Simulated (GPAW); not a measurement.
# CdF2 (Fm-3m) in GPAW: a series of runs

One crystal, CdF2, is run at these levels: r2SCAN, TB-mBJ, LDA; tasks: equation of state, single point, band structure.

Program: GPAW 26.7.0. These are calculated values, not measurements. Logs are shortened: lines on timing, memory, paths and dates and some standing lists are left out, and cuts for length are marked. The log counts tension as positive stress, the text compression.

### 1 The structure

The structure is cubic, space group Fm-3m (No. 225). The conventional cell has a = 5.388 Å, b = 5.388 Å, c = 5.388 Å, α = 90.00°, β = 90.00°, γ = 90.00°. Around Cd (site symmetry m-3m) lie 8 F at 2.33 Å. F (site symmetry -43m) has 4 Cd at 2.33 Å as nearest neighbours.

### 2 Equation of state, r2SCAN

run.py reads:

```python
from ase import Atoms
from ase.eos import EquationOfState
from ase.io import Trajectory
from ase.units import GPa
from gpaw import GPAW, PW

atoms = Atoms(['Cd', 'F', 'F'],
              cell=[[0.0, 2.694, 2.694],
                    [2.694, 0.0, 2.694],
                    [2.694, 2.694, 0.0]],
              scaled_positions=[[0.0, 0.0, 0.0],
                                [0.75, 0.75, 0.75],
                                [0.25, 0.25, 0.25]],
              pbc=True)

traj = Trajectory('eos.traj', 'w')
volumes, energies = [], []
for x in [0.94, 0.96, 0.98, 1.0, 1.02, 1.04, 1.06]:
    a = atoms.copy()
    a.set_cell(atoms.cell * x**(1 / 3), scale_atoms=True)
    calc = GPAW(mode=PW(800),
                xc='MGGA_X_R2SCAN+MGGA_C_R2SCAN',
                kpts={'size': (9, 9, 9), 'gamma': True},
                occupations={'name': 'fermi-dirac', 'width': 0.05},
                nbands=24,
                convergence={'density': 1e-05, 'energy': 1e-05},
                maxiter=150,
                txt=f'eos-{x:.2f}.txt')
    a.calc = calc
    energies.append(a.get_potential_energy(force_consistent=True))
    volumes.append(a.get_volume())
    p = -a.get_stress()[:3].mean() / GPa
    calc.write(f'eos-{x:.2f}.gpw')
    traj.write(a)
    print(f'{x:.2f} {volumes[-1]:10.4f} A^3 {energies[-1]:14.6f} eV {p:9.3f} GPa', flush=True)

v0, e0, B = EquationOfState(volumes, energies, eos='birchmurnaghan').fit()
print(f'V0 = {v0:.4f} A^3, E0 = {e0:.6f} eV, B0 = {B / GPa:.2f} GPa')
```

Potentials or basis: GPAW PAW data sets (gpaw-data 1.2.1), pw.

Command:

```bash
$ OMP_NUM_THREADS=1 python run.py
```

The program printed:

```text
__  _  _
 | _ |_)|_||  |
 |__||  | ||/\| - 26.7.0

Input parameters:
  mode=PW(ecut=800.0),
  convergence={'density': 1e-05, 'energy': 1e-05},
  kpts=MonkhorstPack(size=(9, 9, 9), gamma=True),
  maxiter=150,
  nbands=24,
  occupations=Occupations(name='fermi-dirac', width=0.05),
  xc=XC(name='MGGA_X_R2SCAN+MGGA_C_R2SCAN')

Diagonalizing LCAO Hamiltonian
Converting LCAO to pw mode

                    F

           F

       Cd

Atoms  # Å, Bohr magnetons
|   | symbol |        x |        y |        z |    initial magnetic moments |
|---|--------|----------|----------|----------|-----------------------------|
| 0 |     Cd | 0.000000 | 0.000000 | 0.000000 | ( 0.0000,  0.0000,  0.0000) |
| 1 |      F | 3.958507 | 3.958507 | 3.958507 | ( 0.0000,  0.0000,  0.0000) |
| 2 |      F | 1.319502 | 1.319502 | 1.319502 | ( 0.0000,  0.0000,  0.0000) |

Unit cell  # Å
| periodic |        x |        y |        z |  lengths |    angles |
|----------|----------|----------|----------|----------|-----------|
|      yes | 0.000000 | 2.639005 | 2.639005 | 3.732117 | 60.000000 |
|      yes | 2.639005 | 0.000000 | 2.639005 | 3.732117 | 60.000000 |
|      yes | 2.639005 | 2.639005 | 0.000000 | 3.732117 | 60.000000 |

Number of symmetries: 48
Symmetry operations  # r_c * U_cc + t_c -> r_c
|    | kind |            matrix            |
|----|------|------------------------------|
|  0 |  σ   |  1, 0, 0,  1, 0,-1,  1,-1, 0 |
|  1 |  C2  |  1, 0, 0,  1,-1, 0,  1, 0,-1 |
|  2 |  E   |  1, 0, 0,  0, 1, 0,  0, 0, 1 |
|  3 |  σ   |  1, 0, 0,  0, 0, 1,  0, 1, 0 |
|  4 |  C4  |  1, 0,-1,  1, 0, 0,  1,-1, 0 |
|  5 |  S6  |  1, 0,-1,  1,-1, 0,  1, 0, 0 |
|  6 |  σ   |  1, 0,-1,  0, 1,-1,  0, 0,-1 |
|  7 |  C3  |  1, 0,-1,  0, 0,-1,  0, 1,-1 |
|  8 |  S6  |  1,-1, 0,  1, 0, 0,  1, 0,-1 |
|  9 |  C4  |  1,-1, 0,  1, 0,-1,  1, 0, 0 |
| 10 |  C3  |  1,-1, 0,  0,-1, 1,  0,-1, 0 |
| 11 |  σ   |  1,-1, 0,  0,-1, 0,  0,-1, 1 |
| 12 |  σ   |  0, 1, 0,  1, 0, 0,  0, 0, 1 |
| 13 |  C4  |  0, 1, 0,  0, 1,-1, -1, 1, 0 |
| 14 |  C3  |  0, 1, 0,  0, 0, 1,  1, 0, 0 |
| 15 |  S6  |  0, 1, 0, -1, 1, 0,  0, 1,-1 |
| 16 |  C2  |  0, 1,-1,  1, 0,-1,  0, 0,-1 |
| 17 |  σ   |  0, 1,-1,  0, 1, 0, -1, 1, 0 |
| 18 |  S4  |  0, 1,-1,  0, 0,-1,  1, 0,-1 |
| 19 |  C4  |  0, 1,-1, -1, 1, 0,  0, 1, 0 |
| 20 |  C3  |  0, 0, 1,  1, 0, 0,  0, 1, 0 |
| 21 |  σ   |  0, 0, 1,  0, 1, 0,  1, 0, 0 |
| 22 |  S6  |  0, 0, 1,  0,-1, 1, -1, 0, 1 |
| 23 |  C4  |  0, 0, 1, -1, 0, 1,  0,-1, 1 |
| 24 |  S4  |  0, 0,-1,  1, 0,-1,  0, 1,-1 |
| 25 |  C3  |  0, 0,-1,  0, 1,-1,  1, 0,-1 |
| 26 |  C2  |  0, 0,-1,  0,-1, 0, -1, 0, 0 |
| 27 |  S6  |  0, 0,-1, -1, 0, 0,  0,-1, 0 |
| 28 |  S4  |  0,-1, 1,  1,-1, 0,  0,-1, 0 |
| 29 |  C4  |  0,-1, 1,  0, 0, 1, -1, 0, 1 |
| 30 |  C2  |  0,-1, 1,  0,-1, 0,  1,-1, 0 |
| 31 |  σ   |  0,-1, 1, -1, 0, 1,  0, 0, 1 |
| 32 |  C3  |  0,-1, 0,  1,-1, 0,  0,-1, 1 |
| 33 |  S6  |  0,-1, 0,  0, 0,-1, -1, 0, 0 |
| 34 |  S4  |  0,-1, 0,  0,-1, 1,  1,-1, 0 |
| 35 |  C2  |  0,-1, 0, -1, 0, 0,  0, 0,-1 |
| 36 |  C2  | -1, 1, 0,  0, 1, 0,  0, 1,-1 |
| 37 |  S6  | -1, 1, 0,  0, 1,-1,  0, 1, 0 |
| 38 |  S4  | -1, 1, 0, -1, 0, 1, -1, 0, 0 |
| 39 |  C3  | -1, 1, 0, -1, 0, 0, -1, 0, 1 |
| 40 |  S6  | -1, 0, 1,  0, 0, 1,  0,-1, 1 |
| 41 |  C2  | -1, 0, 1,  0,-1, 1,  0, 0, 1 |
| 42 |  C3  | -1, 0, 1, -1, 1, 0, -1, 0, 0 |
| 43 |  S4  | -1, 0, 1, -1, 0, 0, -1, 1, 0 |
| 44 |  C2  | -1, 0, 0,  0, 0,-1,  0,-1, 0 |
| 45 |  i   | -1, 0, 0,  0,-1, 0,  0, 0,-1 |
| 46 |  σ   | -1, 0, 0, -1, 1, 0, -1, 0, 1 |
| 47 |  C2  | -1, 0, 0, -1, 0, 1, -1, 1, 0 |

BZ-sampling:
  Number of BZ points: 729
  Number of IBZ points: 35

  Monkhorst-Pack size: [9, 9, 9]
  Monkhorst-Pack shift: [0, 0, 0]

K-points  # in reciprocal-cell coordinates
|     |                                coordinates |     weight |
|-----|--------------------------------------------|------------|
|   0 | (  0.00000000,   0.00000000,   0.00000000) | 0.00137174 |
|   1 | (  0.11111111,   0.11111111,   0.00000000) | 0.00823045 |
|   2 | (  0.11111111,   0.11111111,   0.11111111) | 0.01097394 |
|   3 | (  0.22222222,   0.11111111,   0.11111111) | 0.01646091 |
|   4 | (  0.22222222,   0.22222222,   0.00000000) | 0.00823045 |
|   5 | (  0.22222222,   0.22222222,   0.11111111) | 0.03292181 |
|   6 | (  0.22222222,   0.22222222,   0.22222222) | 0.01097394 |
|   7 | (  0.33333333,   0.22222222,   0.11111111) | 0.03292181 |
|   8 | (  0.33333333,   0.22222222,   0.22222222) | 0.03292181 |
|   9 | (  0.33333333,   0.33333333,  -0.33333333) | 0.01646091 |
| ... |                                            |            |
|  34 | (  0.44444444,   0.44444444,   0.44444444) | 0.01097394 |

Plane wave coefficients: 1917
Cutoff: 800.0 eV

Spin-components: 1 (collinear spins)
Bands:           24
Projectors:      16
Spin-degeneracy: 2
Datatype:        complex128

Parallelization:
  kpt:    1
  domain: 1
  band:   1

Density:
  Valence electrons: 26.0
  Components: 1
  Grid points: [25 25 25]
  Charge: 0.0  # |e|

Potential:
  Grid points: [25 25 25]

species:
  Cd:
    name:    Cadmium
    Z:       48.0
    valence: 12
    core:    36
    charge:  0.0  # [|e|]
    compensation charges:
      type: gauss
      rc: 0.38  # [Å]
      lmax: 2
    cutoffs:
      filter: 2.12  # [Å]
      core: 2.62  # [Å]
    projectors
    | kind |    occ | energy [eV] | rcut [Å] |
    |------|--------|-------------|----------|
    |   5s |  2.000 |      -5.655 |    1.191 |
    |   5p |  0.000 |      -1.186 |    1.228 |
    |   4d | 10.000 |     -11.739 |    1.164 |
    |    s |        |      21.556 |    1.191 |
    |    p |        |      26.026 |    1.228 |
    |    d |        |      15.473 |    1.164 |

    Using partial waves for Cd as LCAO basis

  F:
    name:    Fluorine
    Z:       9.0
    valence: 7
    core:    2
    charge:  0.0  # [|e|]
    compensation charges:
      type: gauss
      rc: 0.20  # [Å]
      lmax: 2
    cutoffs:
      filter: 1.14  # [Å]
      core: 0.74  # [Å]
    projectors
    | kind |    occ | energy [eV] | rcut [Å] |
    |------|--------|-------------|----------|
    |   2s |  2.000 |     -29.898 |    0.635 |
    |   2p |  5.000 |     -11.110 |    0.635 |
    |    s |        |      -2.687 |    0.635 |
    |    p |        |      16.102 |    0.635 |
    |    d |        |       0.000 |    0.635 |

    Using partial waves for F as LCAO basis

Reference energy: -157601.279907  # eV

eigensolver:
  PPCG
  Converge bands: occupied
  niter=2

density mixing:
  MSR1-Mixer
  Pratt-step length: 0.05
  Maximum mixing coefficient: 0.75
  Old densities: 10
  SVD Regularization: 0.005
  Good broyden scale: 1.0
  Trust region scale: 1.0
  Backstep threshold: 4.0
  History deletion threshold: 6.0
  Fourier metric: weight=20.0, sigma=0.015

occupation numbers:
  Fermi-Dirac:
    width: 0.0500  # eV

poisson solver:
  ecut: 6400.0  # eV

xc functional:
  name: MGGA_X_R2SCAN+MGGA_C_R2SCAN with 2 nearest neighbor stencil

convergence criteria:
[... 6 lines left out ...]
|iter     | |      energy | eigst |  dens |
|---------|-|-------------|-------|-------|
|iter:   1| |  -37.282731 | -0.39 |       |
|iter:   2| |  -29.434405 | -1.33 | -1.07 |
|iter:   3| |  -33.538631 | +0.25 | -1.06 |
|iter:   4| |  -28.388466 | -0.01 | -0.78 |
|iter:   5| |  -28.341866 | -2.57 | -1.65 |
|iter:   6| |  -28.346226 | -3.45 | -2.07 |
|iter:   7| |  -28.346191 | -4.71 | -2.96 |
|iter:   8| |  -28.346213c| -6.04 | -3.44 |
|iter:   9| |  -28.346213c| -7.93c| -4.68 |
|iter:  10| |  -28.346213c| -8.02c| -5.27c|

Converged in 10 steps
Energy contributions relative to reference atoms: (reference = -157601.279907)

Energy contributions:
  Kinetic:          54.971060
  Coulomb:         -47.551290
  Zero:             -0.030234
  External:          0.000000
  Xc:              -35.735749
  Entropy:          -0.000000
  Spinorbit:         0.000000
  ----------------------------
  Free energy:     -28.346213
  Extrapolated:    -28.346213

dipole moment: (-16.890931, -16.890931, -16.890931)  # |e|*Ang

Fermi level: 4.992
Eigenvalues  # (at kpt = [0.000, 0.000, 0.000])
| band index |      eig [eV] | occ [0-2] |
|------------|---------------|-----------|
|          0 |       -20.331 |     2.000 |
|        ... |               |           |
|          5 |        -2.225 |     2.000 |
|          6 |        -2.225 |     2.000 |
|          7 |         0.806 |     2.000 |
|          8 |         0.806 |     2.000 |
|          9 |         0.806 |     2.000 |
|         10 |         1.635 |     2.000 |
[... 8 lines left out ...]
|         19 |        23.390 |     0.000 |
|         20 |        27.623 |     0.000 |
|        ... |               |           |
|         23 |        27.787 |     0.000 |

Gap: 4.011 eV
Transition (v -> c):
  (s=0, k=16, n=12, [0.44, 0.22, -0.22]) -> (s=0, k=0, n=13, [0.00, 0.00, 0.00])
Direct/indirect transitions are different
Direct gap: 4.359 eV
Transition at: (s=0, k=0, n=12, [0.00, 0.00, 0.00])

Stress tensor  # eV/Ang^3
|         x |         y |         z |
|-----------|-----------|-----------|
| -0.039009 | -0.000000 | -0.000000 |
| -0.000000 | -0.039009 |  0.000000 |
| -0.000000 |  0.000000 | -0.039009 |

# Writing to eos-0.94.gpw (mode='')
```

It took 10 min on 1 thread of Arm Neoverse V2, shared host; peak memory 0.87 GiB.

What came out:

| Property | Result |
| --- | --- |
| Equilibrium volume | 13.04 Å³/atom (rough: see the caveat) |
| Bulk modulus | 113 GPa (rough) |

Energy against volume, from the lowest point:
```
volume (Å³/atom)  energy (meV/atom)
          12.253              19.22
          12.513               8.22
          12.774               1.98
          13.035               0.00
          13.295               1.58
          13.556               6.48
          13.817              14.32
```

Caveat: the PAW data sets were made with another functional, which shifts forces and pressure a little.

### 3 Single point, TB-mBJ

run.py reads:

```python
from ase import Atoms
from ase.dft.bandgap import bandgap
from ase.io import write
from gpaw import GPAW, PW

atoms = Atoms(['Cd', 'F', 'F'],
              cell=[[0.0, 2.694, 2.694],
                    [2.694, 0.0, 2.694],
                    [2.694, 2.694, 0.0]],
              scaled_positions=[[0.0, 0.0, 0.0],
                                [0.75, 0.75, 0.75],
                                [0.25, 0.25, 0.25]],
              pbc=True)

calc = GPAW(mode=PW(800),
            xc='TB09',
            kpts={'size': (10, 10, 10), 'gamma': True},
            occupations={'name': 'fermi-dirac', 'width': 0.05},
            nbands=24,
            convergence={'density': 1e-05, 'energy': 1e-05},
            eigensolver='cg',
            maxiter=150,
            txt='gpaw.txt')
atoms.calc = calc
energy = atoms.get_potential_energy()
calc.write('gs.gpw')
write('result.traj', atoms)
print('Fermi level:', round(calc.get_fermi_level(), 4), 'eV')
print(f'Gap: {bandgap(calc)[0]:.4f} eV, direct: {bandgap(calc, direct=True)[0]:.4f} eV')
```

Potentials or basis: GPAW PAW data sets for LDA (gpaw-data 1.2.1), pw.

Command:

```bash
$ OMP_NUM_THREADS=1 python run.py
```

It took 1.9 min on 1 thread of Arm Neoverse V2, shared host; peak memory 0.32 GiB.

Results (log left out):

| Quantity | Value |
| --- | --- |
| Band gap on the k mesh | 6.59 eV, indirect (least direct gap 7.01 eV) |

Levels at points of the mesh, in eV from the valence-band top:
```tsv
k point	band 10	band 11	band 12	band 13	band 14	band 15	band 16	band 17
(0.00, 0.00, 0.00)	-0.84	-0.42	-0.42	-0.42	6.59	16.69	16.69	16.69
(0.50, 0.50, 0.00)	-2.43	-0.47	-0.07	-0.07	11.34	13.14	15.91	18.04
(0.50, 0.50, 0.50)	-1.54	-1.54	-0.32	-0.32	10.33	12.77	18.32	18.32
```

Caveat: a model potential gives levels but no total energy; the PAW data sets were made with another functional, which shifts forces and pressure a little. A k mesh can miss the band edges.

(Continued in part 2 of 2.)
